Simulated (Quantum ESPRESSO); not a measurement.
A run of Quantum ESPRESSO 7.5:

The input pw.in:

```
&CONTROL
  calculation = 'scf'
  prefix = 'pwscf'
  outdir = './tmp'
  pseudo_dir = './pseudo'
  tprnfor = .true.
  tstress = .true.
  disk_io = 'nowf'
/
&SYSTEM
  ibrav = 0
  nat = 4
  ntyp = 2
  ecutwfc = 70
  nbnd = 36
  occupations = 'smearing'
  smearing = 'fd'
  degauss = 0.00367493
  nspin = 2
  starting_magnetization(1) = 0.0556
  starting_magnetization(2) = 0
/
&ELECTRONS
  conv_thr = 8d-10
  electron_maxstep = 120
  mixing_beta = 0.3
/
ATOMIC_SPECIES
Ni    58.6934 Ni_ONCV_PBE-1.2.upf
S     32.0600 S_ONCV_PBE-1.2.upf
CELL_PARAMETERS angstrom
   3.4250000000    0.0000000000    0.0000000000
  -1.7125000000    2.9661370080    0.0000000000
   0.0000000000    0.0000000000    5.3400000000
ATOMIC_POSITIONS crystal
Ni     0.0000000000    0.0000000000    0.5000000000
Ni     0.0000000000    0.0000000000    0.0000000000
S      0.6666666667    0.3333333333    0.7500000000
S      0.3333333333    0.6666666667    0.2500000000
K_POINTS automatic
3 3 2 0 0 0
```

Potentials or basis: SG15 PBE 1.2.

The run is started by

```console
$ OMP_NUM_THREADS=1 mpirun -n 2 pw.x -in pw.in > pw.out
```

Hardware: 2 MPI ranks on Arm Neoverse N1, on a shared host.

**Question.** How long does it take, and how much memory?

**Answer.** Wall time 36 s on 2 MPI ranks on Arm Neoverse N1 (shared host), peak memory 0.14 GiB a rank. Counts: scf iterations 12, k pools 1, bands 36, k points 6, g dense 28913.
